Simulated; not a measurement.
# CuO (Tenorite) under changes of volume

One of the cells (10.135 Å³/atom); the others are scaled copies at fixed shape and fractional positions:

```
Cu O
1.0
     2.34185   -1.71130    0.00000
     2.34185    1.71130    0.00000
    -0.85003    0.00000    5.05787
Cu O
2 2
Direct
  0.50000 0.00000 0.50000
  0.00000 0.50000 0.00000
  0.41840 0.58160 0.75000
  0.58160 0.41840 0.25000
```

| Quantity | Value |
| --- | --- |
| Program | unnamed code |
| Functional | rPW86-PBE |
| Dispersion | rVV10 |
| Potentials or basis | built-in PAW |
| Cutoff | 420 eV (not typed: the program's choice for these potentials) |
| k mesh | 10 × 10 × 5 |
| Occupations | fermi-dirac, width 0.05 eV |
| Spin | no spin polarisation |

```csv
volume (Å³/atom),energy over the lowest point (meV/atom),pressure (GPa),largest force (eV/Å)
9.527,?,?,?
9.730,41.77,16.9,0.076
9.932,23.45,12.2,0.148
10.135,10.76,8.0,0.214
10.338,3.11,4.2,0.275
10.540,0.00,0.8,0.330
10.743,0.94,-2.2,0.381
```

Question: What does the run at 9.527 Å³/atom give?

Answer: Energy over the lowest point 66.40 meV/atom; pressure 22.1 GPa; largest force 0.003 eV/Å.

Worked out: A Birch-Murnaghan fit of order 3 (a polynomial in V^(-2/3)) to the other rows has its minimum at 10.59 Å³/atom with B0 = V·E''(V) = 162 GPa and B' = 4.9 at fixed shape and positions, which overstates the stiffness. It gives 66.52 meV/atom at 9.527 Å³/atom, against the run's 66.40, and -dE/dV = 22.3 GPa, against 22.1.

Energies are extrapolated to zero smearing.

Caveats: the run has no spin polarisation; the PAW data sets come from PBE, with cores solved anew for the run's functional, which leaves a small shift of forces and pressure.

Cost: 7 timed runs behind this (inputs of 4 atoms) needed 5.3 to 7.5 s of wall time each (median 5.8 s), on 2 threads of Intel Xeon Platinum 8259CL (Skylake/Cascade Lake). Launch command: `dft run input.yaml --threads 2 --pin off --max-ram 5120MiB --backend cpu --events-out ev --progress --plain --runs-dir out`. The hosts were shared, and the program was a development build.
